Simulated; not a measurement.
# Gradients around a point defect in CdTe with Sb replacing Te

Defect: Sb replacing Te, cell charge -1, 54 atoms; a supercell of CdTe (zinc blende type, F-43m) built from an entry of the Crystallography Open Database (COD), with the ions relaxed around the defect (PBE).

```cif
data_Cd27SbTe26
_symmetry_space_group_name_H-M 'F-43m'
_symmetry_Int_Tables_number 216
_cell_length_a 18.8400
_cell_length_b 18.8400
_cell_length_c 18.8400
_cell_angle_alpha 90.000
_cell_angle_beta 90.000
_cell_angle_gamma 90.000
loop_
_atom_site_label
_atom_site_type_symbol
_atom_site_symmetry_multiplicity
_atom_site_Wyckoff_symbol
_atom_site_fract_x
_atom_site_fract_y
_atom_site_fract_z
Cd1 Cd 16 e 0.4193 0.0807 0.4193
Cd3 Cd 24 g 0.7500 0.0830 0.7500
Cd5 Cd 48 h 0.7488 0.9164 0.5836
Cd14 Cd 4 d 0.7500 0.7500 0.7500
Cd18 Cd 16 e 0.0833 0.5833 0.9167
Sb Sb 4 a 0.5000 0.0000 0.5000
Te29 Te 48 h 0.6666 0.0011 0.6666
Te32 Te 16 e 0.8335 0.8335 0.6665
Te36 Te 16 e 0.1667 0.6667 0.8333
Te42 Te 24 f 0.0000 0.6672 0.0000
```

One atom of each set is listed; the run and its k-mesh use a cell of 54 atoms with edges of 13.32, 13.32, 13.32 Å.

Method: Kohn–Sham DFT, PBE, plane waves and PAW (field gradients read without the response of the frozen cores, which leaves them typically 4 to 6 % off), scalar-relativistic, 420 eV cutoff, Γ-centred 2×2×2 k-points, Fermi–Dirac smearing 0.01 eV, cell charge -1.

C_Q = eQV_zz/h, which is 24.18 MHz for Q = 1 b and V_zz = 10²¹ V/m²; η = (V_xx − V_yy)/V_zz.

Moments used: Q(121Sb) = -543.0 mb. A dash for C_Q marks nuclei without such a moment.

(1) What gradients do the nuclei at and around the defect feel?

Results:

(1) The run is not spin-polarised.

```
site  atoms alike  distance (Å)  to the next image (Å)  V_zz (10²¹ V/m²)     η  C_Q (MHz)
  Sb            1          0.00                  13.32              0.00     –          0
 Cd1            4          2.63                  11.28             -8.29  0.00          –
Te29           12          4.44                   8.88             -4.23  0.04          –
 Cd5           12          5.19                   9.30             -0.90  0.97          –
Te42            6          6.27                   9.93             -0.79  0.41          –
 Cd3            6          6.84                   6.84              1.01  0.76          –
Te36            4          7.69                   7.69              0.83  0.00          –
Te32            4          7.69                   7.69              0.32  0.00          –
Cd14            1          8.16                   8.16              0.00     –          –
Cd18            4          8.16                   8.16             0.060  0.00          –
```

In the pure host every site is cubic and has no gradient, so all of these come from the defect and its images.

The impurity has 4 Cd at 2.63 Å.

The defect repeats with the cell of 54 atoms, so it feels its images. Cd3, Te36, Te32, Cd14 and Cd18 lie about as near to a second image as to the first, so V_zz and η there (zeros too) aren't those beside a lone defect. The relaxation keeps the site symmetry -43m of the start, so the impurity can't leave its site; a start off the site could end lower. A uniform background compensates the cell's charge. Without spin–orbit coupling the gradients at and beside Te can be off by some per cent, at some sites by more. With a gap of 0.9 eV on this mesh, small gradients can still move by 0.1 × 10²¹ V/m² or more as the k-mesh gets denser. The cell keeps the host's lattice, and with the defect in it the PBE pressure is 8 GPa (in a charged cell this depends on the convention for the mean potential). Where η is near 1 the sign of V_zz means little.

The relaxation (4 steps) took 2.9 min of wall time (10 min of CPU time) and 6 GiB at its peak, on 4 threads of Intel Xeon 6975P-C (Granite Rapids) (x86_64; 16 cores open to the job, memory cap 8.0 GiB, no GPU), a shared host with a load of 0.4 a core.
